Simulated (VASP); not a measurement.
Input of a VASP 6.6.1 run:

Contents of run.py:

```python
from ase.calculators.vasp import Vasp
from ase.filters import UnitCellFilter
from ase.optimize import LBFGS
from ase.spacegroup import crystal

atoms = crystal(
    ['Hf', 'Mg', 'Mg', 'Mg'],
    basis=[[0.5, 0.0, 0.159882], [0.5, 0.5, 0.849183], [0.0, 0.5, 0.33285], [0.0, 0.0, 0.658085]],
    spacegroup=25,
    setting=1,
    cellpar=[3.025734, 5.089323, 5.793508, 90.0, 90.0, 90.0],
    primitive_cell=True,
)
calc = Vasp(
    directory='calc',
    xc='pbesol',
    pp='PBE',
    setups='recommended',
    prec='Accurate',
    encut=600,
    ediff=1e-06,
    ismear=1,
    sigma=0.2,
    lreal=False,
    lasph=True,
    nelm=60,
    algo='Fast',
    isif=2,
    lwave=False,
    lcharg=False,
    ivdw=11,
    kpts=[9, 5, 5],
    gamma=False,
)
atoms.calc = calc
opt = LBFGS(UnitCellFilter(atoms), trajectory='relax.traj')
converged = opt.run(fmax=0.01, steps=40)
print('converged:', converged)

print('energy (eV):', atoms.get_potential_energy())
print('free energy (eV):', atoms.get_potential_energy(force_consistent=True))
print('forces (eV/A):')
print(atoms.get_forces())
print('stress (eV/A^3, Voigt):', atoms.get_stress())
print('Fermi level (eV):', calc.get_fermi_level())
print('cell (A, degrees):', atoms.cell.cellpar())
print('volume (A^3):', atoms.get_volume())
print('scaled positions:')
print(atoms.get_scaled_positions())
```

Potentials or basis: VASP PAW PBE potentials, release 64 (Hf_pv, Mg).

Command:

```sh
$ python run.py
```

Problem. What does it give for the dispersion energy per atom?

Solution. -0.212 eV.

Problem. Predict the relaxed volume.

Solution. 21.03 Å³/atom.

Problem. Estimate the space group after relaxing (to 0.05 Å).

Solution. Pmm2 (No. 25).

Problem. Predict the relaxed cell.

Solution. a = 2.911 Å, b = 4.999 Å, c = 5.781 Å, α = 90.00°, β = 90.00°, γ = 90.00°.

Final structure:
```
Hf Mg
1.0
     2.91086    0.00000    0.00000
     0.00000    4.99898    0.00000
     0.00000    0.00000    5.78070
Hf Mg
1 3
Direct
  0.50000 0.00000 0.15276
  0.50000 0.50000 0.85414
  0.00000 0.50000 0.34392
  0.00000 0.00000 0.64919
```

Caveat: the PAW data sets were made with another functional, which shifts forces and pressure a little; pairwise dispersion overbinds metals, which lowers pressure and volume. The run has no spin-orbit coupling, so splittings on Hf are missing.

Timing: the PBEsol+D3 cell relaxation behind this (4 atoms in its input) took 13 min on one MPI rank of Intel Xeon Platinum 8259CL (Skylake/Cascade Lake). The host was shared with other jobs, which can slow a run.
